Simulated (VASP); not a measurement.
Ga2S3, 10 atoms in the cell. The structure is monoclinic, space group Cc (No. 9). Conventional cell: a = 11.110 Å, b = 6.384 Å, c = 7.001 Å, α = 90.00°, β = 121.04°, γ = 90.00°. Ga (site symmetry 1) has 4 S at 2.20 to 2.33 Å as nearest neighbours. Ga (site symmetry 1) has 4 S at 2.20 to 2.33 Å as nearest neighbours. Around S (site symmetry 1) lie 2 Ga at 2.20 Å. Around S (site symmetry 1) lie 3 Ga at 2.31 to 2.33 Å. S (site symmetry 1) is surrounded by 3 Ga at 2.31 to 2.33 Å. 

* Program: VASP 6.6.1
* Task: relaxation of cell and atoms
* Functional: PBEsol
* Potentials or basis: VASP PAW PBE potentials, release 64 (Ga_d, S)
* Cutoff: 600 eV
* k mesh: 6 × 6 × 6
* Occupations: gaussian, width 0.03 eV
* Spin: no spin polarisation
* Further INCAR settings: ALGO = Normal; EDIFF = 1e-07; IBRION = 2; EDIFFG = -0.005; NSW = 90; ISIF = 3

Potentials or basis: VASP PAW PBE potentials, release 64 (Ga_d, S).

Launch:

```bash
$ cat potpaw_PBE.64/Ga_d/POTCAR potpaw_PBE.64/S/POTCAR > POTCAR
$ mpirun -np 4 vasp_std > vasp.out
```

Hardware: 4 MPI ranks on Intel(R) Xeon(R) Platinum 8559C (Emerald Rapids) (shared host).

Q: Estimate the wall time of this run.

A: Wall time 46 min on 4 MPI ranks on Intel(R) Xeon(R) Platinum 8559C (Emerald Rapids), on a shared host, peak memory 0.87 GiB a rank. Counts: scf iterations 79, k points 68, ion steps 12.
